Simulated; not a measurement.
## Molecular dynamics of ZnCl₂

Input file:

```yaml
accuracy: low
crystal:
  lattice:
    - [5.398, 0.0, 0.0]
    - [0.0, 5.398, 0.0]
    - [0.0, 0.0, 10.33]
  atoms:
    - { symbol: Zn, position: [0.0, 0.0, 0.0] }
    - { symbol: Zn, position: [0.0, 0.5, 0.25] }
    - { symbol: Cl, position: [0.25, 0.25, 0.125] }
    - { symbol: Cl, position: [0.75, 0.25, 0.375] }
    - { symbol: Cl, position: [0.25, 0.25, 0.625] }
    - { symbol: Cl, position: [0.25, 0.75, 0.375] }
    - { symbol: Zn, position: [0.5, 0.5, 0.5] }
    - { symbol: Zn, position: [0.5, 0.0, 0.75] }
    - { symbol: Cl, position: [0.75, 0.75, 0.625] }
    - { symbol: Cl, position: [0.25, 0.75, 0.875] }
    - { symbol: Cl, position: [0.75, 0.75, 0.125] }
    - { symbol: Cl, position: [0.75, 0.25, 0.875] }
basis:
  ecutwfc: 420.0
kpoints:
  mp_grid: { grid: [2, 2, 1] }
hamiltonian:
  xc: pbe
scf:
  occupations: { method: fermi_dirac, width: 0.11 }
  lower_state_search: "off"
md:
  timestep: 2
  n_steps: 150
  ensemble: nvt_langevin
  temperature: 1300.0
  initial_velocities: maxwell_boltzmann
  seed: 900996
  friction: 0.02
```

Command:

```bash
$ dft run input.yaml --threads 1 --pin off --max-ram 3072MiB --backend cpu --events-out ev --progress --plain --runs-dir out
```

It starts from an unrelaxed structure (largest force component 0.20 eV/Å).

Output, in part (step lines):

```
md step     0: t =     0.00 fs  T =  1191.7 K  F+E_penalty+E_count = -21925.77446499 eV  E_kin = 1.848418 eV  (7 SCF iters)
md step     1: t =     2.00 fs  T =  1113.4 K  F+E_penalty+E_count = -21925.75927494 eV  E_kin = 1.727008 eV  (8 SCF iters)
md step     2: t =     4.00 fs  T =  1136.8 K  F+E_penalty+E_count = -21925.72699159 eV  E_kin = 1.763275 eV  (8 SCF iters)
md step     3: t =     6.00 fs  T =  1052.8 K  F+E_penalty+E_count = -21925.68178404 eV  E_kin = 1.632963 eV  (8 SCF iters)
md step     4: t =     8.00 fs  T =   896.5 K  F+E_penalty+E_count = -21925.62845111 eV  E_kin = 1.390507 eV  (8 SCF iters)
md step     5: t =    10.00 fs  T =   952.6 K  F+E_penalty+E_count = -21925.56734701 eV  E_kin = 1.477631 eV  (7 SCF iters)
md step     6: t =    12.00 fs  T =   934.1 K  F+E_penalty+E_count = -21925.49956468 eV  E_kin = 1.448963 eV  (7 SCF iters)
md step     7: t =    14.00 fs  T =   896.5 K  F+E_penalty+E_count = -21925.42429110 eV  E_kin = 1.390605 eV  (7 SCF iters)
[... lines left out ...]
md step   149: t =   298.00 fs  T =  1517.6 K  F+E_penalty+E_count = -21923.66016076 eV  E_kin = 2.353986 eV  (7 SCF iters)
md step   150: t =   300.00 fs  T =  1387.9 K  F+E_penalty+E_count = -21923.61937726 eV  E_kin = 2.152772 eV  (8 SCF iters)
```

The steps, from the saved trajectory:

```tsv
time (fs)	T (K)	potential energy less start (eV)
0.0	1192	0.000
10.0	953	0.207
20.0	1120	0.613
30.0	1022	0.948
40.0	664	1.141
50.0	523	1.217
60.0	683	1.215
70.0	812	1.133
80.0	967	1.001
90.0	1070	0.963
100.0	1332	1.045
110.0	974	1.428
120.0	985	1.511
130.0	729	1.462
140.0	967	1.222
150.0	1810	0.966
160.0	1495	1.165
170.0	1357	1.556
180.0	1590	1.980
190.0	1243	2.058
200.0	1316	1.830
210.0	1466	1.919
220.0	1462	2.326
230.0	1127	2.754
240.0	1079	2.876
250.0	1139	2.822
260.0	1031	2.582
270.0	1214	2.314
280.0	1812	1.995
290.0	1564	1.969
300.0	1388	2.155
```

The run went to its last step. A run of 0.3 ps of so small a system gives no equilibrium averages. Limits of this set-up: coarse k mesh, low accuracy level.

Mean squared displacements from the first frame to the last, about the centre of mass: Zn 0.10 Å², Cl 0.31 Å².

Last frame:

```xyz
12
Lattice="5.3980 0.0000 0.0000 0.0000 5.3980 0.0000 0.0000 0.0000 10.3300" Properties=species:S:1:pos:R:3
Zn -0.619 -0.030 0.235
Zn 0.090 2.660 2.691
Cl 0.565 1.992 0.657
Cl 4.349 1.585 4.323
Cl 1.207 1.142 6.529
Cl 1.421 3.961 3.812
Zn 2.487 2.547 5.296
Zn 2.307 -0.082 7.936
Cl 3.608 4.118 6.216
Cl 1.304 4.263 9.273
Cl 3.812 4.403 1.787
Cl 3.823 1.457 8.754
```

The run took 8.2 min on 1 thread of Arm Neoverse V2 (shared host), peak memory 0.55 GiB.
